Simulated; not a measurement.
# Sensitivity of the gradients in P3N5 to the input

Cell: a structure deposited in the COD whose atoms were relaxed with PBE, the cell held.

```cif
data_P3N5
_symmetry_space_group_name_H-M 'Cc'
_symmetry_Int_Tables_number 9
_cell_length_a 8.1208
_cell_length_b 5.8343
_cell_length_c 9.1600
_cell_angle_alpha 90.000
_cell_angle_beta 115.809
_cell_angle_gamma 90.000
loop_
_atom_site_label
_atom_site_type_symbol
_atom_site_symmetry_multiplicity
_atom_site_Wyckoff_symbol
_atom_site_fract_x
_atom_site_fract_y
_atom_site_fract_z
P1 P 4 a 0.5031 0.0221 0.0026
P3 P 4 a 0.6356 0.7017 0.3115
P5 P 4 a 0.3636 0.2969 0.1971
N7 N 4 a 0.9939 0.0050 0.2667
N9 N 4 a 0.6473 0.8656 0.4524
N11 N 4 a 0.3697 0.1534 0.0555
N13 N 4 a 0.6404 0.8502 0.1519
N15 N 4 a 0.3534 0.1310 0.3472
```

One atom of each set is listed; the run and its k-mesh use a cell of 16 atoms with edges of 5.00, 5.00, 9.16 Å.

Reference run. Method: Kohn–Sham DFT, PBE, plane waves and PAW, scalar-relativistic, 420 eV cutoff, Γ-centred 6×6×4 k-points, Fermi–Dirac smearing 0.02 eV.

(1) The input is changed as follows: `scf.initial_density.chi_scale`: not typed → 0.1; `hamiltonian.xc`: pbe → lda. What happens to V_zz (10²¹ V/m²) and η?

Answers

(1) 

```csv
site,V_zz reference,η reference,V_zz changed,η changed
P1,-4.86,0.61,-4.90,0.59
P3,4.28,0.96,4.32,0.95
P5,4.39,0.84,4.43,0.86
N7,7.25,0.38,6.98,0.39
N9,6.03,0.30,5.80,0.29
N11,6.25,0.23,6.00,0.22
N13,-8.02,0.01,-7.76,0.02
N15,-7.93,0.03,-7.67,0.04
```

The largest change of V_zz is on N7, from 7.25 to 6.98. In per cent, |V_zz| changes by +1 on P, -4 to -3 on N (all sites that start above 0.5). At these positions, which the reference run relaxed to, the changed run has forces up to 0.4 eV/Å, so its atoms aren't at their own equilibrium. Its pressure is -3 GPa, against 4 GPa in the reference run.

On the reference run: At this cell the principal stresses reach 5 GPa in size with PBE, which can matter for small gradients. The database positions were far from equilibrium, so the relaxed structure may not be the compound's real one.

Of two timed runs behind this (inputs of 16 atoms), the shorter took 53 s of wall time and the longer 2.7 min, on one thread of Intel Xeon Platinum 8375C (Ice Lake). Launch command: `dft run input.yaml --threads 1 --pin off --max-ram 2560MiB --backend cpu --events-out ev --progress --plain --runs-dir out`. The hosts were shared with other jobs. The program was a development build.
